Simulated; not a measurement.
This script for a check of forces and pressure against finite differences of SnO (distorted cell) with the Python package of the program (0.2.0) holds a mistake.

`sno_fdcheck.py`
```python
'''Do the forces of SnO match the slope of the free energy with displaced atoms.'''

import dft as az
import numpy as np

VECTORS = np.array([
    [3.355, 0.0, 0.0],
    [0.0, 5.6741, 0.0],
    [0.0, 0.0, 4.22197],
])
SITES = [
    ('Sn', (0.98915, 0.20727, 0.52013)),
    ('Sn', (0.48675, 0.76253, 0.98555)),
    ('O', (0.00672, 0.89179, 0.76031)),
    ('O', (0.48347, 0.11684, 0.25518)),
]


def on_lattice(cell):
    crystal = az.Crystal(lattice=az.Lattice.of(cell))
    for symbol, position in SITES:
        crystal = crystal.atom(symbol, position)
    return crystal


def main() -> None:
    def solve(crystal):
        return (
            crystal.calculation()
            .functional('pbesol')
            .occupations('Fixed')
            .mixing('anderson', beta=1.9, ndim=2)
            .scf(max_iterations=60)
            .basis(540, xc_grid=2)
            .kpoints(4, 2, 3)
            .scf(tolerance=1e-09)
            .forces()
            .stress()
            .run(threads=1)
        ).report


    centre = solve(on_lattice(VECTORS))
    start = on_lattice(VECTORS)
    # move one atom both ways along a Cartesian axis
    print(f'force on atom 1 along z: analytic {centre["forces_ev_ang"][1][2]:.4f} eV/A')
    for h in (0.005, 0.02):
        shift = np.eye(3)[2] * h @ np.linalg.inv(VECTORS)
        plus, minus = (solve(start.move(1, to=np.array(SITES[1][1]) + sign * shift))['lagrangian_ev'] for sign in (1, -1))
        print(f'  step {h} A: numerical {-(plus - minus) / (2 * h):.4f} eV/A')
    # P = -dF/dV; the difference feels the change of the plane-wave count with the cell
    volume = abs(np.linalg.det(VECTORS))
    larger, smaller = (solve(on_lattice(VECTORS * (1 + sign * 0.005) ** (1 / 3)))['lagrangian_ev'] for sign in (1, -1))
    numerical = -(larger - smaller) / (0.01 * volume) * 160.21766
    print(f'pressure: analytic {np.trace(centre["stress_gpa"]) / 3:.3f}, numerical {numerical:.3f} GPa')


if __name__ == '__main__':
    main()
```

```console
$ python sno_fdcheck.py
Traceback (most recent call last):
  File "sno_fdcheck.py", line 59, in <module>
    main()
    ~~~~^^
  File "sno_fdcheck.py", line 43, in main
    centre = solve(on_lattice(VECTORS))
  File "sno_fdcheck.py", line 39, in solve
    .run(threads=1)
     ~~~^^^^^^^^^^^
  ...
dft.RefusalError: invalid value for `scf.mixing.beta`: must be finite and in (0, 1]; got 1.9
$ echo $?
1
```
(Library frames cut from the traceback.)

What is wrong, and how is it mended?

The fault: the mixing step is too large. The change:

```diff
--- before
+++ after
@@ -31,3 +31,2 @@
             .occupations('Fixed')
-            .mixing('anderson', beta=1.9, ndim=2)
             .scf(max_iterations=60)
```

With that change:

```console
$ python sno_fdcheck.py
DeckWarning: output.stress: scf.convergence.dr2_threshold = 1e-9 eV is looser than the 4e-10 eV advised for a printed stress (1e-10 eV for each atom of the cell: 4). What an SCF threshold leaves in a stress goes as its square root, and in the free energy as the threshold itself, and one threshold admits the most on a small cell: of the crystals measured, under no hybrid functional and no lock of the moments, on runs that ended without the residual-converged pass, on stresses that held no [...]
force on atom 1 along z: analytic 1.4564 eV/A
  step 0.005 A: numerical 1.4564 eV/A
  step 0.02 A: numerical 1.4563 eV/A
pressure: analytic 3.054, numerical 3.057 GPa
```
(Warnings from the package without file and line, shortened.)

The k-point mesh is coarse, and energy and stress weren't tested for convergence. Pressure is positive in compression. The cell is a database structure, distorted on purpose. The central difference errs as the square of the step, so the shorter step is the fairer test; what remains comes from the finite grid and the SCF threshold. Run time: 22 s on 1 thread of Arm Neoverse V2 (shared host), peak memory 0.39 GiB.

(Lines on the test bed's own set-up are left out of the output.)
